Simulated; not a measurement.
A crystal relaxed with r2SCAN in a PAW code has space group R-3m:H (No. 166) and a = 4.017 Å, c = 34.217 Å.

```json
{"atom": "K", "site": "3b", "x": "0.6667", "y": "0.3333", "z": "0.8333"}
{"atom": "Zn", "site": "6c", "x": "0.3333", "y": "0.6667", "z": "0.9703"}
{"atom": "Zn", "site": "6c", "x": "0.3333", "y": "0.6667", "z": "0.7533"}
{"atom": "Xx", "site": "6c", "x": "0.3333", "y": "0.6667", "z": "0.9016"}
{"atom": "Xx", "site": "3a", "x": "0.0000", "y": "0.0000", "z": "0.0000"}
```

The r2SCAN gap is indirect, 0.73 eV (Γ to F), below the direct gap of 0.97 eV at Γ. The HSE06 gap is indirect, 1.22 eV (Γ to F), below the direct gap of 1.45 eV at Γ. The PBE gap is indirect, 0.48 eV (Γ to F), below the direct gap of 0.58 eV at Γ. Meshes: r2SCAN 8×8×8, HSE06 4×4×4, PBE 8×8×8.

Problem. Which element is Xx?
A. N
B. P
C. As
D. Bi

Solution. B. Xx is P: KZn4P3 (from a published structure). K has 6 P at 3.29 Å; Zn has 4 P at 2.35–2.53 Å; Zn has 4 P at 2.35–2.96 Å; P has 4 Zn at 2.35 Å and 3 K at 3.29 Å; P has 8 Zn at 2.53–2.96 Å.

No spin polarisation; the structure comes from an open crystallographic database, the properties from the calculation.

Run times: 6 timed runs behind this (inputs of 8 atoms) took 18 s to 2 min of wall time each (median 56 s), on 2 threads of AMD EPYC 7R13 (Zen 3), plus one NVIDIA H100 GPU for 2 of the runs. The hosts were shared, and the program was a development build.
